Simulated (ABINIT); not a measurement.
**AlIr in ABINIT: convergence with cutoff**

Input of the first run (cutoff 6.5 Ha); the others differ in this setting and in those tied to it:

File run.abi:

```
# Pseudopotentials
pp_dirpath "./"
pseudos "Ir.GGA_PBE-JTH.xml, Al.GGA_PBE-JTH.xml"

# Structure
acell 3*1.0
rprim
     5.6588885317     0.0000000000     0.0000000000
     0.0000000000     5.6588885317     0.0000000000
     0.0000000000     0.0000000000     5.6588885317
ntypat 2
znucl 77 13
natom 2
typat 1 2
xred
     0.5000000000     0.5000000000     0.5000000000
     0.0000000000     0.0000000000     0.0000000000

# Plane-wave basis
ecut 176.874011 eV
pawecutdg 47.6
pawxcdev 0

# k points
kptopt 1
ngkpt 9 9 9
nshiftk 1
shiftk 0.0 0.0 0.0

# Exchange and correlation
ixc 11

# Bands and occupations
nband 13
occopt 6
tsmear 0.05 eV

# SCF cycle
nstep 100
tolvrs 1.0e-9

# Output
iomode 3
prtwf 0
prtden 0
prteig 0
prtebands 0
enunit 2
```

Potentials or basis: JTH PAW PBE v2.0.

Launch:

```sh
$ abinit run.abi > log 2>&1
```

The cell comes from a database or a generator and needn't be the stable form of this composition.

Hardware: 1 thread of Arm Neoverse V2 (shared host).

```
 cutoff  energy less the tightest run (meV/atom)  SCF cycles  CPU time (s)  peak memory (GiB)
 6.5 Ha                                   516.03          10           4.2               0.09
   8 Ha                                   144.89          10           4.5               0.09
 9.5 Ha                                    70.22          11           5.1               0.09
  11 Ha                                    38.91          12           6.3               0.09
13.5 Ha                                    10.91          11           6.8               0.09
  16 Ha                                     5.44          11           9.1                0.1
18.5 Ha                                     2.60          11           9.6                0.1
21.5 Ha                                     0.64          11            10                0.1
25.5 Ha                                     0.00          11            13               0.11
```

Against the tightest run, the energy stays within 1 meV/atom from 21.5 Ha on. The tightest run that finished is the yardstick and may itself not be fully converged.

The run has no spin-orbit coupling, so splittings on Ir are missing.
